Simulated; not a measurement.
## ZrN: input, output and frames of a trajectory

Level of theory: DFT PBEsol, scalar-relativistic, plane waves, PAW. Cutoff 420 eV, shifted (0.5, 0.5, 0.5 steps) 2×2×2 k-points, Fermi–Dirac smearing of 0.05 eV. The mesh is coarse. No spin polarisation.

16 atoms, starting at 1.00 times the perfect crystal's volume (space group Fm-3m, the cell as given, not relaxed at this level); Nosé–Hoover thermostat at 200 K, fixed cell; 30 steps of 8 fs. The run is short and not equilibrated. The time step is too long for these atoms, so the motion is inaccurate.

The run converged.

Command:
```bash
dft run input.yaml --threads 4 --pin off --max-ram 5120MiB --backend cpu --events-out ev --progress --plain --runs-dir out
```

Input:
```yaml
crystal:
  lattice:
    - [-4.56846, 4.56846, 0.0]
    - [-4.56846, 0.0, 4.56846]
    - [0.0, 4.56846, 4.56846]
  atoms:
    - { symbol: Zr, position: [0.0, 0.0, 0.0] }
    - { symbol: Zr, position: [0.5, 0.0, 0.0] }
    - { symbol: Zr, position: [0.0, 0.5, 0.0] }
    - { symbol: Zr, position: [0.0, 0.0, 0.5] }
    - { symbol: Zr, position: [0.5, 0.5, 0.0] }
    - { symbol: Zr, position: [0.5, 0.0, 0.5] }
    - { symbol: Zr, position: [0.0, 0.5, 0.5] }
    - { symbol: Zr, position: [0.5, 0.5, 0.5] }
    - { symbol: "N", position: [0.75, 0.75, 0.75] }
    - { symbol: "N", position: [0.25, 0.75, 0.75] }
    - { symbol: "N", position: [0.75, 0.25, 0.75] }
    - { symbol: "N", position: [0.75, 0.75, 0.25] }
    - { symbol: "N", position: [0.25, 0.25, 0.75] }
    - { symbol: "N", position: [0.25, 0.75, 0.25] }
    - { symbol: "N", position: [0.75, 0.25, 0.25] }
    - { symbol: "N", position: [0.25, 0.25, 0.25] }
basis:
  ecutwfc: 420
kpoints:
  mp_grid: { grid: [2, 2, 2], shift: [0.5, 0.5, 0.5] }
hamiltonian:
  xc: pbesol
scf:
  occupations: { method: fermi_dirac, width: 0.05 }
  lower_state_search: "off"
  convergence: { dr2_threshold: 1.0e-07 }
output:
  forces: true
  stress: true
md:
  timestep: 8.0
  n_steps: 30
  ensemble: nvt_nose_hoover
  temperature: 200.0
  initial_velocities: maxwell_boltzmann
  seed: 45882
```

Output (its end):
```
...
SCF converged after 6 iterations
Free energy (F): -36087.018668 eV
Harris-Foulkes:  -36087.018668 eV  (|F-HF|=1.79e-9)
Internal energy: -36086.976012 eV  (E = F + TS)
E sigma→0 (E₀):  -36086.997340 eV
Entropy (-TS):   -0.042656 eV (-2.666 meV/atom)
Fermi energy:    17.668834 eV
--- Per-component energies (eV) ---
  E_band       = -192.846255
  E_kinetic    = 3742.782791
  E_local      = -4978.792978  (includes V_loc(G=0)·N_el)
  E_nonlocal   = 1000.122041
  E_hartree    = 1500.068629
  E_xc         = -1781.499462
  E_vxc        = -2159.745105  (∫ρ·V_xc dr)
  E_paw        = -24174.387126  (= ΣΔE_a)
  E_vpaw       = -797.351378  (= ΣTr[D̂ρ^β])
  E_aug_tail   = 0.000914  (compensation charges beyond the density's cutoff)
  E_ewald      = -11396.821375
  E_core_change = 1.550554  (= ΣΔE_core)
  E_smearing   = -0.042656  (= −TS)
  E_closure    = 0.000000  (closes the sum)
  Σ components = -36087.018668   (vs F -36087.018668, Δ=0.00e0)
--- Forces (eV/Å), atoms counted from 1 ---
  atom   1  Zr     0.29960989    -0.40847645     0.48524160
  atom   2  Zr     0.30602163    -0.23199371     0.12349806
  atom   3  Zr    -1.03423655    -0.13395571     0.12373671
  atom   4  Zr    -0.25518725    -0.30919769     0.20113783
  atom   5  Zr     0.84069867     0.34913728     0.06227319
  atom   6  Zr     0.63277185     0.18621837    -0.75720831
  atom   7  Zr     0.40008519     0.85703036    -0.51319925
  atom   8  Zr    -0.66598188    -0.22729739     0.15211628
  atom   9  N     -0.86497108    -0.21952164     0.47071572
  atom  10  N      0.57167604    -0.69667256    -0.52017216
  atom  11  N     -0.36782695    -0.49814691     0.13099975
  atom  12  N     -0.45011064     0.35825171    -0.16559421
  atom  13  N      0.17181689     0.00189750     0.34029446
  atom  14  N     -0.07077882     0.70216587    -0.02372504
  atom  15  N      0.00789232     0.39590017     0.15635645
  atom  16  N      0.47851103    -0.12534085    -0.26647073
  max |Σ_I F_I| component: 9.65e-6 eV/Å
--- Stress (GPa, compression-positive) ---
       -0.465639       0.645059      -0.059070
        0.645059      -1.017199      -0.226875
       -0.059070      -0.226875      -0.546544
  P = ⅓ Tr σ = -0.6765 GPa (-6.765 kbar)
--- MD trajectory: 30 steps, t = 0.0 → 240.0 fs ---
  final state: T = 187.4 K   F+E_penalty+E_count = -36087.01866813 eV   E_kin = 0.363315 eV
  conserved energy: peak-to-peak 2.711e-2 eV (1.694e-3 eV/atom) over 240.0 fs
```

Frames along the run (Å, eV/Å; dE is the potential energy from the first frame):

```xyz
16
Lattice="-4.568 4.568 0.000 -4.568 0.000 4.568 0.000 4.568 4.568" Properties=species:S:1:pos:R:3:forces:R:3 pbc="T T T" time_fs=0.00 dE_eV=0.0000 T_K=200
Zr    0.000    0.000    0.000    0.000    0.000    0.000
Zr   -2.284    2.284    0.000    0.000    0.000    0.000
Zr   -2.284    0.000    2.284    0.000    0.000    0.000
Zr    0.000    2.284    2.284    0.000    0.000    0.000
Zr   -4.568    2.284    2.284    0.000    0.000    0.000
Zr   -2.284    4.568    2.284    0.000    0.000    0.000
Zr   -2.284    2.284    4.568    0.000    0.000    0.000
Zr   -4.568    4.568    4.568    0.000    0.000    0.000
N    -6.853    6.853    6.853    0.000    0.000    0.000
N    -4.568    4.568    6.853    0.000    0.000    0.000
N    -4.568    6.853    4.568    0.000    0.000    0.000
N    -6.853    4.568    4.568    0.000    0.000    0.000
N    -2.284    4.568    4.568    0.000    0.000    0.000
N    -4.568    2.284    4.568    0.000    0.000    0.000
N    -4.568    4.568    2.284    0.000    0.000    0.000
N    -2.284    2.284    2.284    0.000    0.000    0.000
16
Lattice="-4.568 4.568 0.000 -4.568 0.000 4.568 0.000 4.568 4.568" Properties=species:S:1:pos:R:3:forces:R:3 pbc="T T T" time_fs=16.00 dE_eV=0.2167 T_K=99
Zr   -0.006   -0.010   -0.036    0.102   -0.053    0.764
Zr   -2.282    2.286   -0.017   -0.351    0.016    0.137
Zr   -2.236    0.035    2.300   -0.250    0.043   -0.305
Zr   -0.003    2.296    2.289   -0.257   -0.353    0.251
Zr   -4.588    2.297    2.264    0.003    0.136    0.127
Zr   -2.308    4.526    2.311   -0.030    0.297   -0.495
Zr   -2.280    2.262    4.588   -0.132    0.343   -0.080
Zr   -4.558    4.578    4.568   -0.074   -0.061    0.156
N    -6.902    6.878    6.823    0.565   -0.185    0.278
N    -4.568    4.639    6.862   -0.073   -0.513   -0.287
N    -4.625    6.787    4.583    0.432    0.645   -0.135
N    -6.855    4.617    4.622    0.159   -0.476   -0.459
N    -2.274    4.521    4.511   -0.226    0.348    0.682
N    -4.534    2.308    4.588   -0.162   -0.137   -0.431
N    -4.522    4.524    2.317   -0.442    0.299   -0.310
N    -2.351    2.304    2.280    0.736   -0.348    0.109
16
Lattice="-4.568 4.568 0.000 -4.568 0.000 4.568 0.000 4.568 4.568" Properties=species:S:1:pos:R:3:forces:R:3 pbc="T T T" time_fs=40.00 dE_eV=0.1690 T_K=122
Zr   -0.010   -0.028   -0.051    0.082    0.063    0.801
Zr   -2.294    2.287   -0.035   -0.182   -0.172    0.190
Zr   -2.179    0.086    2.307   -0.729   -0.550   -0.375
Zr   -0.015    2.293    2.307    0.468   -0.655    0.129
Zr   -4.613    2.321    2.239    0.785   -0.001   -0.128
Zr   -2.345    4.477    2.325    0.105    0.414   -0.535
Zr   -2.278    2.248    4.613    0.202    0.523   -0.225
Zr   -4.547    4.591    4.574   -0.174    0.182   -0.225
N    -6.836    6.864    6.861   -0.332   -0.051   -0.010
N    -4.581    4.595    6.813    0.127   -0.106    0.328
N    -4.575    6.863    4.567    0.094   -0.248    0.005
N    -6.826    4.556    4.575   -0.253    0.086    0.052
N    -2.304    4.552    4.602    0.301    0.054   -0.303
N    -4.548    2.301    4.518   -0.271   -0.106    0.404
N    -4.571    4.558    2.280    0.206    0.180    0.008
N    -2.264    2.257    2.299   -0.428    0.388   -0.115
16
Lattice="-4.568 4.568 0.000 -4.568 0.000 4.568 0.000 4.568 4.568" Properties=species:S:1:pos:R:3:forces:R:3 pbc="T T T" time_fs=56.00 dE_eV=0.2719 T_K=79
Zr   -0.009   -0.038   -0.034    0.094    0.270    0.485
Zr   -2.310    2.284   -0.041    0.303   -0.169    0.058
Zr   -2.163    0.105    2.299   -1.057   -0.786    0.014
Zr   -0.012    2.271    2.325    0.537   -0.259   -0.003
Zr   -4.607    2.337    2.219    0.632   -0.051    0.191
Zr   -2.367    4.458    2.316    0.370    0.883   -0.358
Zr   -2.272    2.255    4.623    0.236    0.407   -0.323
Zr   -4.545    4.604    4.572   -0.289    0.027   -0.400
N    -6.828    6.839    6.897   -0.310    0.015   -0.395
N    -4.570    4.524    6.827    0.097    0.374    0.231
N    -4.506    6.899    4.550   -0.682   -0.579    0.137
N    -6.846    4.510    4.533   -0.191    0.514    0.480
N    -2.280    4.598    4.639    0.074   -0.319   -0.643
N    -4.615    2.270    4.526    0.340    0.072    0.400
N    -4.587    4.626    2.244    0.448   -0.500    0.246
N    -2.251    2.276    2.294   -0.602    0.099   -0.120
16
Lattice="-4.568 4.568 0.000 -4.568 0.000 4.568 0.000 4.568 4.568" Properties=species:S:1:pos:R:3:forces:R:3 pbc="T T T" time_fs=72.00 dE_eV=0.1888 T_K=128
Zr   -0.006   -0.042   -0.002    0.043    0.159    0.095
Zr   -2.318    2.276   -0.045    0.316   -0.010   -0.032
Zr   -2.174    0.103    2.291   -0.850   -0.749    0.176
Zr    0.005    2.241    2.343   -0.149    0.152   -0.162
Zr   -4.585    2.352    2.204   -0.161   -0.424    0.624
Zr   -2.379    4.462    2.297    0.862    1.065   -0.235
Zr   -2.260    2.273    4.625   -0.120    0.199   -0.285
Zr   -4.551    4.617    4.561   -0.343   -0.455   -0.133
N    -6.868    6.819    6.871    0.274    0.242   -0.153
N    -4.542    4.514    6.878   -0.123    0.480   -0.307
N    -4.542    6.848    4.556   -0.289    0.212    0.143
N    -6.895    4.544    4.564    0.398    0.135    0.066
N    -2.246    4.595    4.575   -0.422   -0.252    0.078
N    -4.629    2.251    4.598    0.535    0.258   -0.334
N    -4.540    4.615    2.250   -0.432   -0.492    0.318
N    -2.330    2.309    2.271    0.460   -0.519    0.142
16
Lattice="-4.568 4.568 0.000 -4.568 0.000 4.568 0.000 4.568 4.568" Properties=species:S:1:pos:R:3:forces:R:3 pbc="T T T" time_fs=96.00 dE_eV=0.1163 T_K=192
Zr    0.001   -0.039    0.051    0.099    0.241   -0.267
Zr   -2.318    2.263   -0.052    0.094    0.092    0.265
Zr   -2.235    0.062    2.287   -0.433   -0.493    0.253
Zr    0.023    2.200    2.361   -0.297    0.450   -0.492
Zr   -4.558    2.350    2.212   -0.123   -0.685    0.580
Zr   -2.354    4.516    2.255    0.483    0.129    0.145
Zr   -2.252    2.312    4.613   -0.509   -0.118   -0.200
Zr   -4.576    4.615    4.538    0.000   -0.366    0.288
N    -6.850    6.862    6.813    0.008   -0.015    0.428
N    -4.552    4.621    6.866   -0.217   -0.391   -0.048
N    -4.628    6.841    4.590    0.722    0.070   -0.290
N    -6.842    4.614    4.603    0.002   -0.407   -0.462
N    -2.304    4.531    4.522    0.221    0.362    0.441
N    -4.517    2.298    4.599   -0.460   -0.056   -0.214
N    -4.587    4.503    2.331    0.188    0.725   -0.453
N    -2.295    2.251    2.281    0.222    0.462    0.025
16
Lattice="-4.568 4.568 0.000 -4.568 0.000 4.568 0.000 4.568 4.568" Properties=species:S:1:pos:R:3:forces:R:3 pbc="T T T" time_fs=112.00 dE_eV=0.1652 T_K=186
Zr    0.009   -0.031    0.082    0.203    0.160   -0.545
Zr   -2.314    2.256   -0.049    0.322    0.164    0.425
Zr   -2.294    0.015    2.293    0.267    0.179    0.218
Zr    0.025    2.186    2.359   -0.071    0.835   -0.566
Zr   -4.546    2.327    2.238    0.081    0.284   -0.060
Zr   -2.317    4.564    2.228    0.027   -0.161    0.377
Zr   -2.261    2.336    4.597    0.242   -0.259   -0.043
Zr   -4.596    4.599    4.529    0.463    0.131   -0.049
N    -6.820    6.900    6.849   -0.342   -0.450   -0.081
N    -4.603    4.640    6.832    0.318   -0.620    0.254
N    -4.557    6.871    4.568   -0.321   -0.370    0.033
N    -6.783    4.588    4.542   -0.802    0.018    0.229
N    -2.326    4.546    4.577    0.384    0.264   -0.159
N    -4.505    2.331    4.539   -0.516   -0.354    0.421
N    -4.617    4.543    2.319    0.503    0.042   -0.250
N    -2.199    2.273    2.302   -0.757    0.136   -0.205
16
Lattice="-4.568 4.568 0.000 -4.568 0.000 4.568 0.000 4.568 4.568" Properties=species:S:1:pos:R:3:forces:R:3 pbc="T T T" time_fs=128.00 dE_eV=0.1859 T_K=187
Zr    0.022   -0.018    0.098   -0.055   -0.252   -0.803
Zr   -2.302    2.254   -0.035    0.111    0.192    0.315
Zr   -2.348   -0.030    2.305    0.879    0.442    0.124
Zr    0.024    2.193    2.342   -0.319    0.957   -0.300
Zr   -4.533    2.309    2.264   -0.469    0.416   -0.457
Zr   -2.278    4.609    2.210    0.048   -0.311    0.369
Zr   -2.266    2.354    4.580    0.381   -0.502    0.177
Zr   -4.605    4.586    4.518    0.296    0.268   -0.216
N    -6.842    6.867    6.874   -0.085   -0.197   -0.370
N    -4.603    4.557    6.838    0.405   -0.055    0.175
N    -4.528    6.849    4.550   -0.469    0.125    0.313
N    -6.848    4.560    4.512   -0.210    0.206    0.417
N    -2.286    4.604    4.612    0.004   -0.238   -0.405
N    -4.577    2.306    4.544    0.109   -0.269    0.343
N    -4.571    4.595    2.268   -0.114   -0.483    0.451
N    -2.219    2.320    2.290   -0.513   -0.298   -0.134
16
Lattice="-4.568 4.568 0.000 -4.568 0.000 4.568 0.000 4.568 4.568" Properties=species:S:1:pos:R:3:forces:R:3 pbc="T T T" time_fs=144.00 dE_eV=0.3352 T_K=123
Zr    0.034   -0.011    0.094   -0.610   -0.409   -0.378
Zr   -2.288    2.256   -0.012   -0.423    0.164   -0.078
Zr   -2.380   -0.065    2.320    1.253    0.170   -0.099
Zr    0.015    2.226    2.317   -0.397    0.299    0.211
Zr   -4.532    2.301    2.279   -1.062   -0.193   -0.314
Zr   -2.235    4.646    2.203   -0.007   -0.651    0.441
Zr   -2.262    2.360    4.567   -0.159   -0.794    0.278
Zr   -4.606    4.579    4.503   -0.024    0.092    0.338
N    -6.878    6.806    6.845    0.317    0.612    0.096
N    -4.547    4.467    6.872   -0.537    0.877   -0.134
N    -4.571    6.843    4.579    0.283    0.315   -0.088
N    -6.945    4.562    4.548    0.956   -0.047   -0.039
N    -2.244    4.624    4.581   -0.336   -0.447   -0.146
N    -4.632    2.238    4.602    0.632    0.284   -0.348
N    -4.538    4.574    2.281   -0.353   -0.065    0.042
N    -2.322    2.322    2.259    0.467   -0.206    0.217
16
Lattice="-4.568 4.568 0.000 -4.568 0.000 4.568 0.000 4.568 4.568" Properties=species:S:1:pos:R:3:forces:R:3 pbc="T T T" time_fs=168.00 dE_eV=0.2113 T_K=190
Zr    0.025   -0.018    0.070    0.036    0.128   -0.296
Zr   -2.284    2.269    0.015   -0.132    0.144   -0.607
Zr   -2.370   -0.109    2.340    0.495    0.691   -0.092
Zr   -0.014    2.290    2.289    0.578    0.093    0.227
Zr   -4.581    2.277    2.288   -0.188   -0.079   -0.131
Zr   -2.177    4.673    2.212   -1.245   -0.335    0.377
Zr   -2.264    2.325    4.561   -0.117   -0.772    0.320
Zr   -4.607    4.572    4.499    0.427    0.044    0.348
N    -6.846    6.872    6.839   -0.080   -0.446    0.148
N    -4.598    4.584    6.876    0.511   -0.273   -0.232
N    -4.559    6.895    4.584   -0.145   -0.471   -0.161
N    -6.831    4.556    4.585   -0.324    0.164   -0.145
N    -2.283    4.547    4.513   -0.041    0.294    0.436
N    -4.550    2.243    4.579   -0.242    0.394   -0.091
N    -4.580    4.543    2.291    0.127    0.299   -0.131
N    -2.320    2.271    2.280    0.339    0.124    0.030
16
Lattice="-4.568 4.568 0.000 -4.568 0.000 4.568 0.000 4.568 4.568" Properties=species:S:1:pos:R:3:forces:R:3 pbc="T T T" time_fs=184.00 dE_eV=0.3097 T_K=156
Zr    0.017   -0.021    0.044    0.121    0.400   -0.391
Zr   -2.289    2.283    0.015    0.002    0.147   -0.602
Zr   -2.341   -0.119    2.350    0.170    0.982   -0.374
Zr   -0.018    2.336    2.278    1.123   -0.074    0.106
Zr   -4.626    2.256    2.288    0.716    0.487   -0.305
Zr   -2.173    4.676    2.232   -1.365   -0.435    0.327
Zr   -2.270    2.275    4.568    0.118   -0.069    0.345
Zr   -4.596    4.569    4.509    0.805    0.135    0.032
N    -6.828    6.874    6.874   -0.525   -0.409   -0.159
N    -4.578    4.654    6.830    0.437   -1.090    0.084
N    -4.553    6.856    4.550   -0.302   -0.088    0.212
N    -6.768    4.573    4.574   -0.992    0.041    0.015
N    -2.329    4.534    4.544    0.468    0.277    0.222
N    -4.514    2.334    4.527   -0.509   -0.437    0.529
N    -4.596    4.580    2.263    0.267   -0.069    0.302
N    -2.229    2.255    2.313   -0.534    0.202   -0.344
16
Lattice="-4.568 4.568 0.000 -4.568 0.000 4.568 0.000 4.568 4.568" Properties=species:S:1:pos:R:3:forces:R:3 pbc="T T T" time_fs=200.00 dE_eV=0.2039 T_K=215
Zr    0.010   -0.013    0.008   -0.321    0.363    0.111
Zr   -2.294    2.302   -0.001   -0.202    0.134   -0.319
Zr   -2.305   -0.105    2.350    0.275    0.511   -0.554
Zr    0.006    2.381    2.270    0.599   -1.054    0.268
Zr   -4.654    2.246    2.282    0.722    0.045   -0.186
Zr   -2.205    4.668    2.261   -0.583   -0.768    0.018
Zr   -2.275    2.222    4.584   -0.024    0.677    0.288
Zr   -4.566    4.569    4.521    0.113    0.094    0.149
N    -6.892    6.817    6.883    0.006    0.617   -0.304
N    -4.496    4.564    6.801   -0.846    0.414    0.504
N    -4.592    6.804    4.546    0.277    0.549    0.101
N    -6.855    4.592    4.566    0.193   -0.491    0.130
N    -2.302    4.567    4.611    0.250   -0.060   -0.324
N    -4.558    2.354    4.554    0.039   -0.738    0.147
N    -4.570    4.607    2.278    0.058   -0.374    0.005
N    -2.220    2.273    2.294   -0.557    0.082   -0.035
16
Lattice="-4.568 4.568 0.000 -4.568 0.000 4.568 0.000 4.568 4.568" Properties=species:S:1:pos:R:3:forces:R:3 pbc="T T T" time_fs=224.00 dE_eV=0.2214 T_K=216
Zr   -0.018    0.014   -0.037   -0.183   -0.167    0.785
Zr   -2.312    2.333   -0.039   -0.001   -0.349   -0.025
Zr   -2.244   -0.056    2.323   -0.690    0.280   -0.263
Zr    0.063    2.392    2.273   -0.567   -0.942    0.406
Zr   -4.666    2.233    2.264    0.310    0.135   -0.013
Zr   -2.281    4.621    2.304    0.006   -0.098   -0.485
Zr   -2.281    2.175    4.621    0.307    0.784   -0.227
Zr   -4.516    4.572    4.551   -0.555   -0.200    0.544
N    -6.917    6.873    6.817    0.737   -0.320    0.350
N    -4.583    4.569    6.885    0.414   -0.009   -0.417
N    -4.572    6.870    4.559   -0.077   -0.191   -0.057
N    -6.896    4.509    4.587    0.504    0.621   -0.070
N    -2.231    4.589    4.607   -0.562   -0.223   -0.245
N    -4.597    2.213    4.611    0.245    0.720   -0.411
N    -4.532    4.548    2.290   -0.339    0.206   -0.172
N    -2.339    2.311    2.278    0.452   -0.248    0.302
16
Lattice="-4.568 4.568 0.000 -4.568 0.000 4.568 0.000 4.568 4.568" Properties=species:S:1:pos:R:3:forces:R:3 pbc="T T T" time_fs=240.00 dE_eV=0.2922 T_K=187
Zr   -0.045    0.030   -0.044    0.300   -0.408    0.485
Zr   -2.325    2.346   -0.067    0.306   -0.232    0.123
Zr   -2.220   -0.013    2.295   -1.034   -0.134    0.124
Zr    0.086    2.364    2.289   -0.255   -0.309    0.201
Zr   -4.660    2.228    2.251    0.841    0.349    0.062
Zr   -2.334    4.583    2.318    0.633    0.186   -0.757
Zr   -2.278    2.170    4.642    0.400    0.857   -0.513
Zr   -4.499    4.567    4.588   -0.666   -0.227    0.152
N    -6.794    6.882    6.823   -0.865   -0.220    0.471
N    -4.610    4.619    6.890    0.572   -0.697   -0.520
N    -4.556    6.903    4.557   -0.368   -0.498    0.131
N    -6.809    4.536    4.594   -0.450    0.358   -0.166
N    -2.280    4.557    4.545    0.172    0.002    0.340
N    -4.569    2.225    4.573   -0.071    0.702   -0.024
N    -4.567    4.531    2.263    0.008    0.396    0.156
N    -2.351    2.293    2.325    0.479   -0.125   -0.266
```

Wall times with 16 atoms in the input: PBEsol single point, 1.5 s; PBEsol dynamics run, 67 s. They ran on 4 threads (processor not recorded). This isn't a like-for-like benchmark. The program was a development build.
